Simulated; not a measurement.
Equilibrium volume of CdAg by functional

```cif
data_structure
_symmetry_space_group_name_H-M 'P 1'
_symmetry_Int_Tables_number 1
_cell_length_a 3.3300
_cell_length_b 3.3300
_cell_length_c 3.3300
_cell_angle_alpha 90.000
_cell_angle_beta 90.000
_cell_angle_gamma 90.000
_cell_volume 36.93
loop_
_atom_site_label
_atom_site_type_symbol
_atom_site_fract_x
_atom_site_fract_y
_atom_site_fract_z
_atom_site_occupancy
Cd1 Cd 0.50000 0.50000 0.50000 1
Ag1 Ag 0.00000 0.00000 0.00000 1
```

The runs use the primitive cell with vectors (3.330, 0.000, 0.000), (0.000, 3.330, 0.000), (0.000, 0.000, 3.330) Å, to which the k mesh refers.

The cell is COD entry 9008796, as deposited and not checked against the literature; nothing was relaxed.

All-electron LAPW, scalar-relativistic.

The runs use a Γ-centred 12×12×12 k mesh, Fermi–Dirac smearing of 0.05 eV, basis error target 0.25 meV/atom, no spin polarisation.

With PBE, a Birch–Murnaghan fit over five volumes gives V0 = 19.43 Å³/atom, B0 = 74.3 GPa and B0′ = 5.71. At the listed cell (18.46 Å³/atom) the functionals give these pressures:

```tsv
functional	P (GPa)
PBE	4.41
LDA	-5.66
PBEsol	-1.69
r²SCAN	1.33
```

(1) Taking the stiffness at this cell, B = B0 + B0′P = 99.5 GPa, to hold for all functionals, estimate each one's zero-pressure volume for this shape.

## Answers

(1) Murnaghan's form from the cell, V0 = V (1 − B0′P/B)^(−1/B0′), gives LDA 17.58, PBEsol 18.17, r²SCAN 18.72 Å³/atom, against 19.43 for PBE; in length, LDA -3.3 %, PBEsol -2.2 %, r²SCAN -1.2 % from PBE. Each functional's own stiffness differs, by 20 to 30 % at times, and the shifts of volume are uncertain by as much.

Timing: 8 timed runs behind this (inputs of 2 atoms) took 28 to 49 s of wall time each (median 36 s), on one thread of Arm Neoverse V1 (where recorded). Launch command of the longest: `dft run input.yaml --threads 1 --pin off --max-ram 2048MiB --backend cpu --events-out ev --progress --plain --runs-dir out`. Some hosts were shared, and the program was a development build.
